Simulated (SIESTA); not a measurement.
MgZnO2:

```
Zn Mg O
1.0
     3.30570    0.00000    0.00000
    -1.65285    2.86282    0.00000
     0.00000    0.00000    5.20910
Zn Mg O
1 1 2
Direct
  0.66667 0.33333 0.00318
  0.33333 0.66667 0.49674
  0.66667 0.33333 0.38934
  0.33333 0.66667 0.88273
```

The cell comes from a database or a generator and needn't be the stable form of this composition.

Base run:

```yaml
Program: SIESTA 5.4.2
Functional: PBE
Potentials_or_basis: PseudoDojo 0.4 standard (PBE files)
Basis: DZP (energy shift 0.003 Ry; two zetas on semicore shells)
Grid_cutoff: 800 Ry
Energy_shift: 0.003 Ry
k_mesh: 9 × 9 × 5
Occupations: fermi-dirac, width 0.05 eV
Spin: no spin polarisation
```

Its results: band gap on the k mesh 1.80 eV, direct; pressure 1.1 GPa; largest force 0.107 eV/Å.

Task: The run is repeated on the same cell with these changes: functional from PBE to LDA; potentials or basis from PseudoDojo 0.4 standard (PBE files) to PseudoDojo 0.4 standard (LDA files). What comes out?

Result: Band gap on the k mesh 1.75 eV, direct; pressure -7.8 GPa; largest force 0.294 eV/Å.

Caveats: short orbitals over semicore shells can move pressures by several GPa; the valence orbitals were made in a potential fitted to the semicore shell under them, which widens gaps by tenths of an eV or more; the basis of atomic orbitals isn't converged, which shifts pressures, moduli and gaps.

Wall-clock times with 4 atoms in the input: LDA band structure, 34 s; PBE single point, 38 s. They ran on one thread of Arm Neoverse V2. Launch command of the longer: `siesta < MgZnO2.fdf > MgZnO2.out 2>&1`. This isn't a like-for-like benchmark. The hosts were shared, so the times are rough.
